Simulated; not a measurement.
**Vacancy hop by nudged elastic band: YAs**

Input:

```yaml
crystal:
  lattice:
    - [0.0, 5.818488, 5.818488]
    - [5.818488, 0.0, 5.818488]
    - [5.818488, 5.818488, 0.0]
  atoms:
    - { symbol: "Y", position: [0.25105914, 0.25366889, 0.24772973] }
    - { symbol: As, position: [0.00320656, -4.25e-06, -0.00293462] }
    - { symbol: "Y", position: [0.25376764, 0.24999833, 0.7501289] }
    - { symbol: As, position: [0.00189068, -0.00275137, 0.50164927] }
    - { symbol: "Y", position: [0.25259468, 0.74787032, 0.2528601] }
    - { symbol: As, position: [-0.0048596, 0.50247928, 0.00440371] }
    - { symbol: "Y", position: [0.24750485, 0.75083967, 0.74988219] }
    - { symbol: As, position: [0.00365446, 0.49956437, 0.49938842] }
    - { symbol: "Y", position: [0.7485801, 0.24730121, 0.2546427] }
    - { symbol: As, position: [0.49765751, -0.00017228, 0.00096403] }
    - { symbol: "Y", position: [0.74881073, 0.25144701, 0.74784127] }
    - { symbol: "Y", position: [0.75105182, 0.74625137, 0.2524692] }
    - { symbol: As, position: [0.50015653, 0.49942563, 0.0016727] }
    - { symbol: "Y", position: [0.74998274, 0.74720462, 0.75581193] }
    - { symbol: As, position: [0.49586654, 0.49998674, 0.50641475] }
kpoints:
  mp_grid: { grid: [2, 2, 2] }
magnetization:
  spin_polarized: false
scf:
  occupations: { method: gaussian, width: 0.1 }
hamiltonian:
  pseudopotentials: { kind: paw }
  xc: pbe
basis:
  ecutwfc: 420
neb:
  images: 3
  relax_end_points: true
  climbing: true
  f_tol: 0.1
  max_iterations: 40
  order_check: false
  final_atoms:
    - { symbol: "Y", position: [0.25105914, 0.25366889, 0.24772973] }
    - { symbol: As, position: [0.00320656, -4.25e-06, -0.00293462] }
    - { symbol: "Y", position: [0.25376764, 0.24999833, 0.7501289] }
    - { symbol: As, position: [0.4968004, -0.00282575, 0.50435958] }
    - { symbol: "Y", position: [0.25259468, 0.74787032, 0.2528601] }
    - { symbol: As, position: [-0.0048596, 0.50247928, 0.00440371] }
    - { symbol: "Y", position: [0.24750485, 0.75083967, 0.74988219] }
    - { symbol: As, position: [0.00365446, 0.49956437, 0.49938842] }
    - { symbol: "Y", position: [0.7485801, 0.24730121, 0.2546427] }
    - { symbol: As, position: [0.49765751, -0.00017228, 0.00096403] }
    - { symbol: "Y", position: [0.74881073, 0.25144701, 0.74784127] }
    - { symbol: "Y", position: [0.75105182, 0.74625137, 0.2524692] }
    - { symbol: As, position: [0.50015653, 0.49942563, 0.0016727] }
    - { symbol: "Y", position: [0.74998274, 0.74720462, 0.75581193] }
    - { symbol: As, position: [0.49586654, 0.49998674, 0.50641475] }
```

The command:

```bash
dft run input.yaml --threads 4 --pin off --max-ram 8192MiB --backend cpu --events-out ev --progress --plain --runs-dir out
```

Origin of the cell: a database entry, scaled a little.

The cell is 2×2×2 cells of YAs with one As taken out; atom 4 (As) hops into the empty site, 4.08 Å away before the end points are relaxed. All atoms were shaken by about 0.02 Å first.

Output (shortened):

```
Warning: neb: disabling space-group detection — the band's intermediate images generally break the endpoint symmetry, so no spatial operation reduces the k-mesh or symmetrises the density, ex […]
Pseudopotentials: kind: paw
Pseudopotential: Y, paw, valence charge 11, recommended cutoff 420 eV (normal), Y.paw
Pseudopotential: As, paw, valence charge 15, recommended cutoff 420 eV (normal), As.paw
Functional definition: PBE
  exchange = pbe_x(kappa = kappa, mu = beta*pi^2/3)
  correlation = pbe_c(beta = beta)
parallel-image band execution: 3 concurrent image workers
NEB image 0
Crystal: 15 atoms, lattice volume = 393.968 Å³
Basis set: ecut = 420 eV, 7727 PW (Γ), exchange–correlation on 120×120×120 points (8 copies of the dense FFT grid, shifted against one another)
Bands: 116, of which v1, the nominal top of the filled ones, is band 97 counted from 1 (96 counted from 0)
[… 6 lines left out …]
Initial density: superposition of atomic densities (neutral atoms: chi_scale 0, normalization atom), corrected by the library's trained network
Functional: x = pbe(κ = 0.804, μ = 0.219515), c = pbe(β = 0.066725)
SCF iter   1: F=—  HF=-64803.746774 eV  Δρ=2.67e-3  dr2=8.98e-2
SCF iter   2: F=—  HF=-64803.728409 eV  Δρ=1.22e-3  dr2=1.62e-2
SCF iter   3: F=—  HF=-64803.725136 eV  Δρ=3.68e-4  dr2=7.24e-4
[… 2 lines left out …]
SCF iter   6: F=—  HF=-64803.724949 eV  Δρ=9.67e-6  dr2=7.46e-7  defer=1
SCF iter   7: F=—  HF=-64803.724949 eV  Δρ=2.89e-6  dr2=1.13e-7
SCF iter   8: F=-64803.724949 eV  HF=-64803.724949 eV  Δρ=8.43e-7  dr2=3.77e-9
NEB iter   1: max|band force component| = 1.062e1 eV/Å  barrier→ = 9.2763 eV  barrier← = 9.2763 eV  Δτ_max = 0.2000 Å  (47 SCF iters)
NEB iter   2: max|band force component| = 4.659e0 eV/Å  barrier→ = 5.1059 eV  barrier← = 5.1059 eV  Δτ_max = 0.1701 Å  (30 SCF iters)
NEB iter   3: max|band force component| = 1.882e0 eV/Å  barrier→ = 3.5162 eV  barrier← = 3.5162 eV  Δτ_max = 0.0969 Å  (30 SCF iters)
NEB iter   4: max|band force component| = 3.098e-1 eV/Å  barrier→ = 3.1703 eV  barrier← = 3.1703 eV  CI = image 2  Δτ_max = 0.0232 Å  (22 SCF iters)
NEB iter   5: max|band force component| = 6.871e-2 eV/Å  barrier→ = 3.1518 eV  barrier← = 3.1518 eV  CI = image 2  Δτ_max = 0.0000 Å  (21 SCF iters)
--- NEB band (5 images, 5 band iterations, 150 SCF iterations, 49 more in tests of the images' electronic states and relaxations of end points) ---
  forward barrier  = 3.151828 eV
  backward barrier = 3.151827 eV
  lagrangian_above_aufbau_ev (what the smearing adds, to first order; not taken off the barriers): saddle image -0.024802 eV, end points -0.024256 and -0.024255 eV
  climbing image's point = of an order that was not read
  energies are F+E_penalty+E_count in eV, relative to image 0
  image     s (Å)  Δ vs image 0  max|band force component| (eV/Å)
      0    0.0000      0.000000                                 —
      1    1.1084      1.616371                          2.557e-2
  *   2    2.2163      3.151828                          6.871e-2
      3    3.3243      1.616455                          2.553e-2
      4    4.4327      0.000001                                 —
```

The converged band:

```tsv
image	path over all atoms (Å)	ΔF (eV)	As x	y	z (Å)
0	0.00	0.000	2.92	2.92	0.00
1	1.11	1.616	2.95	3.59	0.67
2	2.22	3.152	3.01	4.37	1.45
3	3.32	1.616	2.95	5.15	2.23
4	4.43	0.000	2.92	5.83	2.90
```

Relaxed start, forces in eV/Å:

```xyz
15
Lattice="0.000 5.818 5.818 5.818 0.000 5.818 5.818 5.818 0.000" Properties=species:S:1:pos:R:3:forces:R:3 pbc="T T T" image=0
Y     2.915    2.889    2.907    0.000    0.000    0.000
As    0.006    0.009   -0.002    0.000    0.000    0.000
Y     5.854    5.828    2.907    0.000    0.000    0.000
As    2.915    2.918   -0.002    0.000    0.000    0.000
Y     5.825    2.919    5.816    0.000    0.000    0.000
As    2.915    0.009    2.907    0.000    0.000    0.000
Y     8.734    5.828    5.787    0.000    0.000    0.000
As    5.825    2.919    2.907    0.000    0.000    0.000
Y     2.915    5.828    5.846    0.000    0.000    0.000
As    0.006    2.919    2.907    0.000    0.000    0.000
Y     5.825    8.737    5.816    0.000    0.000    0.000
Y     5.795    5.828    8.725    0.000    0.000    0.000
As    2.915    2.918    5.816    0.000    0.000    0.000
Y     8.734    8.766    8.725    0.000    0.000    0.000
As    5.825    5.828    5.816    0.000    0.000    0.000
```

Highest image (2), forces in eV/Å:

```xyz
15
Lattice="0.000 5.818 5.818 5.818 0.000 5.818 5.818 5.818 0.000" Properties=species:S:1:pos:R:3:forces:R:3 pbc="T T T" image=2
Y     2.896    2.575    3.249    0.034   -0.029    0.029
As    0.079    0.126   -0.120   -0.024   -0.031    0.031
Y     5.746    5.724    2.803   -0.007   -0.008   -0.008
As    3.008    4.373    1.451   -0.069    0.000    0.000
Y     5.870    3.011    5.909    0.040    0.035    0.035
As    2.905   -0.152    2.745    0.003   -0.019   -0.019
Y     8.714    6.170    5.472    0.034    0.028   -0.028
As    5.897    2.801    3.023   -0.024    0.031   -0.031
Y     2.919    5.835    5.807   -0.001   -0.003    0.003
As   -0.049    2.813    3.011   -0.011    0.006   -0.006
Y     5.746    8.839    5.918   -0.007    0.008    0.008
Y     5.870    5.734    8.631    0.040   -0.035   -0.035
As    2.905    3.079    5.976    0.003    0.019    0.019
Y     8.737    8.728    8.733   -0.001    0.003   -0.003
As    5.770    5.932    5.710   -0.011   -0.006    0.006
```

Relaxed end, forces in eV/Å:

```xyz
15
Lattice="0.000 5.818 5.818 5.818 0.000 5.818 5.818 5.818 0.000" Properties=species:S:1:pos:R:3:forces:R:3 pbc="T T T" image=4
Y     2.916    2.918    2.934    0.000    0.000    0.002
As    0.007    0.008   -0.004    0.000    0.001    0.000
Y     5.826    5.827    2.905    0.000    0.000    0.000
As    2.917    5.827    2.905    0.000    0.000    0.000
Y     5.796    2.918    5.814   -0.002    0.000    0.000
As    2.916    0.008    2.905    0.000    0.001    0.001
Y     8.735    5.856    5.814    0.000    0.001    0.000
As    5.826    2.918    2.905    0.000    0.000    0.000
Y     2.916    5.797    5.814    0.000   -0.002    0.000
As    0.007    2.918    2.905    0.000    0.000    0.000
Y     5.855    8.736    5.814    0.001    0.000    0.000
Y     5.826    5.827    8.723    0.000    0.000    0.000
As    2.916    2.918    5.814    0.000    0.000    0.000
Y     8.735    8.736    8.694    0.000    0.000   -0.002
As    5.826    5.827    5.814    0.000    0.000    0.000
```

Barrier of this path: 3.15 eV forwards, 3.15 eV backwards, after 5 band iterations.

Caveats: no moments, though an odd count or open d shells may carry them; the k mesh is coarse if the cell is a metal; a small cell with a neutral vacancy and no spin, whose shape can make like sites unlike; the cell is held at a rescaled volume, and strain moves barriers; the hop was drawn among near neighbours and need not be the easiest path; few images and a loose tolerance, and neither the top nor the ends were tested for their order.

It ran for 3 min on 4 threads of Arm Neoverse V1, with other jobs on the host, peak memory 2.1 GiB, from the program's own first density.
